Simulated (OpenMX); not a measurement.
# GaGe (F-43m) in OpenMX: further runs

One crystal, GaGe, is run at these levels: PBE; tasks: single point.

All numbers are computed with OpenMX 3.8.5; they aren't measurements. Logs are shortened: lines on timing, memory, paths and dates and some standing lists are left out, and cuts for length are marked.

## (1) The undisturbed crystal

Symmetry: F-43m, No. 216, cubic system. Conventional cell: a = 5.796 Å, b = 5.796 Å, c = 5.796 Å, α = 90.00°, β = 90.00°, γ = 90.00°. Around Ge (site symmetry -43m) lie 4 Ga at 2.51 Å. Ga (site symmetry -43m) has 4 Ge at 2.51 Å as nearest neighbours.

The cell comes from a database or a generator and needn't be the stable form of this composition.

## (2) Single point, PBE (atoms moved at random, drawn with an rms of 0.05 Å)

The input, GaGe.dat:

```
System.CurrrentDirectory             ./
System.Name                          GaGe
DATA.PATH                            ./DFT_DATA13
level.of.stdout                      1
level.of.fileout                     0
Species.Number                       2
<Definition.of.Atomic.Species
  Ge  Ge7.0-s1p1d1           Ge_PBE13
  Ga  Ga7.0-s1p1d1           Ga_PBE13
Definition.of.Atomic.Species>

Atoms.Number                         2
Atoms.SpeciesAndCoordinates.Unit     FRAC
<Atoms.SpeciesAndCoordinates
    1  Ge   -0.0072340000   -0.0102740000    0.0253490000   2.000  2.000
    2  Ga    0.2399690000    0.2466220000    0.2642740000   6.500  6.500
Atoms.SpeciesAndCoordinates>

Atoms.UnitVectors.Unit               Ang
<Atoms.UnitVectors
     0.0000000000    2.8978440000    2.8978440000
     2.8978440000    0.0000000000    2.8978440000
     2.8978440000    2.8978440000    0.0000000000
Atoms.UnitVectors>

scf.XcType                           GGA-PBE
scf.SpinPolarization                 off
scf.ElectronicTemperature            580.226
scf.energycutoff                     500.0
scf.maxIter                          100
scf.EigenvalueSolver                 band
scf.Kgrid                            9 9 9
scf.Mixing.Type                      rmm-diisk
scf.Init.Mixing.Weight               0.05
scf.Min.Mixing.Weight                0.001
scf.Max.Mixing.Weight                0.3
scf.Mixing.History                   25
scf.Mixing.StartPulay                8
scf.criterion                        1.0e-8
scf.stress.tensor                    on
MD.Type                              nomd
```

Potentials or basis: OpenMX 2013 PBE set, Ge7.0-s1p1d1, Ga7.0-s1p1d1, grid cutoff 500 Ry.

The run is started by

```console
$ openmx GaGe.dat -nt 1 > GaGe.std
```

GaGe.out:

```text
Required cutoff energy (Ryd) for 3D-grids = 500.0000
      Used cutoff energy (Ryd) for 3D-grids = 499.8485, 499.8485, 499.8485
  Num. of grids of a-, b-, and c-axes = 45, 45, 45

  Num.Grid1.    45
  Num.Grid2.    45
  Num.Grid3.    45

  Cell_Volume =    328.436571532670 (Bohr^3)
  GridVol     =      0.003604242212 (Bohr^3)
  Cell vectors (bohr) of the grid cell (gtv)
    gtv_a =  0.000000000000,  0.121691802614,  0.121691802614
    gtv_b =  0.121691802614,  0.000000000000,  0.121691802614
    gtv_c =  0.121691802614,  0.121691802614,  0.000000000000
    |gtv_a| =  0.172098197687
    |gtv_b| =  0.172098197687
    |gtv_c| =  0.172098197687

***********************************************************

***********************************************************
                  SCF history at MD= 1
***********************************************************

   SCF=   1  NormRD=  1.000000000000  Uele= -9.244933898602
   SCF=   2  NormRD=  0.370910628474  Uele= -9.279346193330
   SCF=   3  NormRD=  0.347151384680  Uele= -9.313260506685
   SCF=   4  NormRD=  0.233936825771  Uele= -9.475713327053
   SCF=   5  NormRD=  0.160235718449  Uele= -9.576398692293
   SCF=   6  NormRD=  0.110875000067  Uele= -9.639757242194
   SCF=   7  NormRD=  0.077218492679  Uele= -9.680122414934
   SCF=   8  NormRD=  0.054011897341  Uele= -9.706098814781
   SCF=   9  NormRD=  0.002460899934  Uele= -9.756706255915
   SCF=  10  NormRD=  0.000420380235  Uele= -9.755864780993
   SCF=  11  NormRD=  0.000014100421  Uele= -9.755353993275
   SCF=  12  NormRD=  0.000003188463  Uele= -9.755353263107
   SCF=  13  NormRD=  0.000000183762  Uele= -9.755353464997
   SCF=  14  NormRD=  0.000000025758  Uele= -9.755353643622
   SCF=  15  NormRD=  0.000000005351  Uele= -9.755353659399
   SCF=  16  NormRD=  0.000000000347  Uele= -9.755353665965

***********************************************************
        Total energy (Hartree) at MD = 1
***********************************************************

  Uele.         -9.755353665965

  Ukin.         87.766522952527
  UH0.        -594.724693128212
  UH1.           0.004049489246
  Una.         -20.108000744389
  Unl.         -60.942419445162
  Uxc0.         -9.141642399540
  Uxc1.         -9.141642399540
  Ucore.       524.361841089325
  Uhub.          0.000000000000
  Ucs.           0.000000000000
  Uzs.           0.000000000000
  Uzo.           0.000000000000
  Uef.           0.000000000000
  UvdW           0.000000000000
  Utot.        -81.925984585747

  Note:
[... 19 lines left out ...]
  (see also PRB 72, 045121(2005) for the energy contributions)

  Chemical potential (Hartree)      -0.191590641348

***********************************************************
           Eigenvalues (Hartree) of SCF KS-eq.
***********************************************************

   Chemical Potential (Hatree) =  -0.19159064134791
   Number of States            =  16.99999999999996
   Eigenvalues
              Up-spin           Down-spin

   kloop=0
   k1=  -0.44444 k2=  -0.44445 k3=  -0.44444

    1   -0.73426306445413  -0.73426306445413
    2   -0.73321572673252  -0.73321572673252
    3   -0.73311939253959  -0.73311939253959
    4   -0.73114666247221  -0.73114666247221
    5   -0.73107339705917  -0.73107339705917
    6   -0.51169039043554  -0.51169039043554
    7   -0.38263024781327  -0.38263024781327
    8   -0.17965901528901  -0.17965901528901
    9   -0.17333026804803  -0.17333026804803
   10   -0.09979062629301  -0.09979062629301
   11    0.01387390373604   0.01387390373604
   12    0.02408573326891   0.02408573326891
   13    0.26111772220166   0.26111772220166
   14    0.30739654026242   0.30739654026242
   15    0.31295748089987   0.31295748089987
   [... 3 higher levels ...]

   kloop=1
   k1=  -0.44444 k2=  -0.44445 k3=  -0.33333

    1   -0.73436201970005  -0.73436201970005
    2   -0.73310390822789  -0.73310390822789
    3   -0.73300391625679  -0.73300391625679
    4   -0.73125871825717  -0.73125871825717
    5   -0.73107210036549  -0.73107210036549
    6   -0.51376834911974  -0.51376834911974
    7   -0.37108613438949  -0.37108613438949
    8   -0.20531037766446  -0.20531037766446
    9   -0.19053911234571  -0.19053911234571
   10   -0.06188583095624  -0.06188583095624
   11    0.00481599306753   0.00481599306753
   12    0.04965179899446   0.04965179899446
   13    0.16054400522738   0.16054400522738
   14    0.30558241150376   0.30558241150376
   15    0.33631025946771   0.33631025946771
   [... 3 higher levels ...]

   [... 362 further k-points ...]

   kloop=364
   k1=   0.00000 k2=  -0.00000 k3=   0.00000

    1   -0.73388834158280  -0.73388834158280
    2   -0.73371266097679  -0.73371266097679
    3   -0.73346027934466  -0.73346027934466
    4   -0.73164945461401  -0.73164945461401
    5   -0.73163538056585  -0.73163538056585
    6   -0.57893114750938  -0.57893114750938
    7   -0.13341170510881  -0.13341170510881
    8   -0.12896320628265  -0.12896320628265
    9   -0.12255474382037  -0.12255474382037
   10   -0.10121128503180  -0.10121128503180
   11   -0.02853894040469  -0.02853894040469
   12   -0.02288313135586  -0.02288313135586
   13   -0.01877354359981  -0.01877354359981
   14    0.24590462914559   0.24590462914559
   15    0.24592256187568   0.24592256187568
   [... 3 higher levels ...]

***********************************************************
                   Mulliken populations
***********************************************************

  Total spin moment (muB)   0.000000000

                    Up spin      Down spin     Sum           Diff
      1   Ge      2.036656606  2.036656606   4.073313212   0.000000000
      2   Ga      6.463343394  6.463343394  12.926686788   0.000000000

 Sum of MulP: up   =     8.50000 down          =     8.50000
              total=    17.00000 ideal(neutral)=    17.00000

  Decomposed Mulliken populations

    1   Ge          Up spin      Down spin     Sum           Diff
            multiple
  s           0    0.811492381  0.811492381   1.622984761   0.000000000
   sum over m      0.811492381  0.811492381   1.622984761   0.000000000
   sum over m+mul  0.811492381  0.811492381   1.622984761   0.000000000
  px          0    0.414380664  0.414380664   0.828761328   0.000000000
  py          0    0.413548769  0.413548769   0.827097538   0.000000000
  pz          0    0.414386162  0.414386162   0.828772323   0.000000000
   sum over m      1.242315594  1.242315594   2.484631189   0.000000000
   sum over m+mul  1.242315594  1.242315594   2.484631189   0.000000000
  d3z^2-r^2   0   -0.006167052 -0.006167052  -0.012334105   0.000000000
  dx^2-y^2    0   -0.006151081 -0.006151081  -0.012302163   0.000000000
  dxy         0   -0.001609523 -0.001609523  -0.003219046   0.000000000
  dxz         0   -0.001616099 -0.001616099  -0.003232198   0.000000000
  dyz         0   -0.001607614 -0.001607614  -0.003215227   0.000000000
   sum over m     -0.017151369 -0.017151369  -0.034302738   0.000000000
   sum over m+mul -0.017151369 -0.017151369  -0.034302738   0.000000000

    2   Ga          Up spin      Down spin     Sum           Diff
            multiple
  s           0    0.679468459  0.679468459   1.358936917   0.000000000
   sum over m      0.679468459  0.679468459   1.358936917   0.000000000
   sum over m+mul  0.679468459  0.679468459   1.358936917   0.000000000
  px          0    0.263561399  0.263561399   0.527122799   0.000000000
  py          0    0.263118587  0.263118587   0.526237174   0.000000000
  pz          0    0.263561786  0.263561786   0.527123573   0.000000000
   sum over m      0.790241773  0.790241773   1.580483545   0.000000000
   sum over m+mul  0.790241773  0.790241773   1.580483545   0.000000000
  d3z^2-r^2   0    0.999264113  0.999264113   1.998528226   0.000000000
  dx^2-y^2    0    0.999264501  0.999264501   1.998529001   0.000000000
  dxy         0    0.998371319  0.998371319   1.996742637   0.000000000
  dxz         0    0.998361873  0.998361873   1.996723745   0.000000000
  dyz         0    0.998371358  0.998371358   1.996742716   0.000000000
   sum over m      4.993633163  4.993633163   9.987266325   0.000000000
   sum over m+mul  4.993633163  4.993633163   9.987266325   0.000000000

***********************************************************
       xyz-coordinates (Ang) and forces (Hartree/Bohr)
***********************************************************

<coordinates.forces
  2
    1    Ge     2.94153   2.95034   5.74495  -0.000929843033 -0.003551146308  0.000603839320
    2    Ga     1.48050   1.46122   1.41006   0.001155391126  0.003550810907 -0.000982066058
coordinates.forces>

***********************************************************
       Fractional coordinates of the final structure
***********************************************************

     1     Ge     0.99276600000000   0.98972600000000   0.02534900000000
     2     Ga     0.23996900000000   0.24662200000000   0.26427400000000
```

Run time: 28 s. Hardware: 1 thread of Arm Neoverse V2, shared host; peak memory 0.54 GiB.

The run converged, but some of its settings lie outside the range that counts as converged, so its numbers aren't taken as properties of the crystal.

What came out:

* Free energy: -2229.3310 eV
* Pressure: 3.5 GPa
* Largest force: 0.199 eV/Å
* Band gap on the k mesh: none (metal or under the smearing width)
* Mulliken charges: Ge -0.07; Ga +0.07 e

Caveat: Mulliken charges move with the basis; the basis of atomic orbitals isn't converged, which shifts pressures, moduli and gaps.

## (3) Single point, PBE (atoms moved at random, drawn with an rms of 0.05 Å)

Edit GaGe.dat of step 2 so:

```diff
@@ -4,7 +4,7 @@
 level.of.stdout                      1
-level.of.fileout                     0
+level.of.fileout                     1
 Species.Number                       2
 <Definition.of.Atomic.Species
-  Ge  Ge7.0-s1p1d1           Ge_PBE13
-  Ga  Ga7.0-s1p1d1           Ga_PBE13
+  Ge  Ge7.0-s2p2d1           Ge_PBE13
+  Ga  Ga7.0-s2p2d1           Ga_PBE13
 Definition.of.Atomic.Species>
```

Potentials or basis: OpenMX 2013 PBE set, Ge7.0-s2p2d1, Ga7.0-s2p2d1, grid cutoff 500 Ry.

The run is started by

```console
$ openmx GaGe.dat -nt 1 > GaGe.std
```

GaGe.out:

```text
Required cutoff energy (Ryd) for 3D-grids = 500.0000
      Used cutoff energy (Ryd) for 3D-grids = 499.8485, 499.8485, 499.8485
  Num. of grids of a-, b-, and c-axes = 45, 45, 45

  Num.Grid1.    45
  Num.Grid2.    45
  Num.Grid3.    45

  Cell_Volume =    328.436571532670 (Bohr^3)
  GridVol     =      0.003604242212 (Bohr^3)
  Cell vectors (bohr) of the grid cell (gtv)
    gtv_a =  0.000000000000,  0.121691802614,  0.121691802614
    gtv_b =  0.121691802614,  0.000000000000,  0.121691802614
    gtv_c =  0.121691802614,  0.121691802614,  0.000000000000
    |gtv_a| =  0.172098197687
    |gtv_b| =  0.172098197687
    |gtv_c| =  0.172098197687

[... 183 lines left out ...]
   sum over m     -0.000597513 -0.000597513  -0.001195025   0.000000000
   sum over m+mul  0.766076564  0.766076564   1.532153128   0.000000000
  px          0    0.317475272  0.317475272   0.634950545   0.000000000
  py          0    0.317004114  0.317004114   0.634008229   0.000000000
  pz          0    0.317475174  0.317475174   0.634950349   0.000000000
   sum over m      0.951954561  0.951954561   1.903909122   0.000000000
  px          1   -0.002704131 -0.002704131  -0.005408261   0.000000000
  py          1   -0.002743154 -0.002743154  -0.005486309   0.000000000
  pz          1   -0.002704875 -0.002704875  -0.005409750   0.000000000
   sum over m     -0.008152160 -0.008152160  -0.016304320   0.000000000
   sum over m+mul  0.943802401  0.943802401   1.887604802   0.000000000
  d3z^2-r^2   0    0.999047636  0.999047636   1.998095271   0.000000000
  dx^2-y^2    0    0.999048173  0.999048173   1.998096346   0.000000000
  dxy         0    0.998110741  0.998110741   1.996221482   0.000000000
  dxz         0    0.998099010  0.998099010   1.996198020   0.000000000
  dyz         0    0.998110820  0.998110820   1.996221641   0.000000000
   sum over m      4.992416380  4.992416380   9.984832761   0.000000000
   sum over m+mul  4.992416380  4.992416380   9.984832761   0.000000000

***********************************************************
       xyz-coordinates (Ang) and forces (Hartree/Bohr)
***********************************************************

<coordinates.forces
  2
    1    Ge     2.94153   2.95034   5.74495  -0.000914981748 -0.003361707825  0.000551784523
    2    Ga     1.48050   1.46122   1.41006   0.001141298060  0.003360836501 -0.000929017795
coordinates.forces>

***********************************************************
       Fractional coordinates of the final structure
***********************************************************

     1     Ge     0.99276600000000   0.98972600000000   0.02534900000000
     2     Ga     0.23996900000000   0.24662200000000   0.26427400000000
```

GaGe.std:

```text
*******************************************************
 Welcome to OpenMX   Ver. 3.8.5
 Copyright (C), 2002-2014, T. Ozaki
 OpenMX comes with ABSOLUTELY NO WARRANTY.
 This is free software, and you are welcome to
 redistribute it under the constitution of the GNU-GPL.
*******************************************************
[... 218 lines left out ...]
  Uzs   =       0.000000000000
  Uzo   =       0.000000000000
  Uef   =       0.000000000000
  UvdW  =       0.000000000000
  Utot  =     -81.943236247933

*******************************************************
             MD or geometry opt. at MD = 1
*******************************************************

outputting data on grids to files...

The calculation was normally finished.
```

It took 41 s on 1 thread of Arm Neoverse V2, shared host; peak memory 0.67 GiB.

What came out:

```
Free energy            : -2229.8007 eV
Pressure               : 2.7 GPa
Largest force          : 0.189 eV/Å
Band gap on the k mesh : none (metal or under the smearing width)
Mulliken charges       : Ge +0.40; Ga -0.40 e
```

Forces in eV/Å, atoms in the order of the input:
```
Ge  -0.047 -0.173  0.028
Ga   0.059  0.173 -0.048
```

Levels at points of the mesh, in eV from the Fermi level:
```csv
k point,band 6,band 7,band 8,band 9,band 10,band 11,band 12,band 13
"(0.00, 0.00, 0.00)",-10.54,1.66,1.78,1.95,2.26,4.40,4.56,4.67
```

Caveat: Mulliken charges move with the basis; the basis of atomic orbitals isn't converged, which shifts pressures, moduli and gaps.

## (4) Single point, PBE (atoms moved at random, drawn with an rms of 0.05 Å)

Edit GaGe.dat of step 3 so:

```diff
@@ -7,4 +7,4 @@
 <Definition.of.Atomic.Species
-  Ge  Ge7.0-s2p2d1           Ge_PBE13
-  Ga  Ga7.0-s2p2d1           Ga_PBE13
+  Ge  Ge7.0-s3p2d2f1         Ge_PBE13
+  Ga  Ga7.0-s3p2d2f1         Ga_PBE13
 Definition.of.Atomic.Species>
```

Potentials or basis: OpenMX 2013 PBE set, Ge7.0-s3p2d2f1, Ga7.0-s3p2d2f1, grid cutoff 500 Ry.

The run is started by

```console
$ openmx GaGe.dat -nt 1 > GaGe.std
```

It took 2.1 min on 1 thread of Arm Neoverse V2, shared host; peak memory 0.94 GiB.

It converged, with:

```
Free energy            : -2230.0496 eV
Pressure               : 1.4 GPa
Largest force          : 0.171 eV/Å
Band gap on the k mesh : none (metal or under the smearing width)
Mulliken charges       : Ge +0.43; Ga -0.43 e
```

Forces on the atoms (eV/Å):
```
Ge  -0.043 -0.156  0.024
Ga   0.054  0.156 -0.043
```

Levels at points of the mesh, in eV from the Fermi level:
```
           k point  band 7  band 8  band 9  band 10  band 11  band 12
(0.00, 0.00, 0.00)    1.59    1.70    1.86     2.09     4.34     4.48
```

Caveat: Mulliken charges move with the basis; the basis of atomic orbitals isn't converged, which shifts pressures, moduli and gaps.
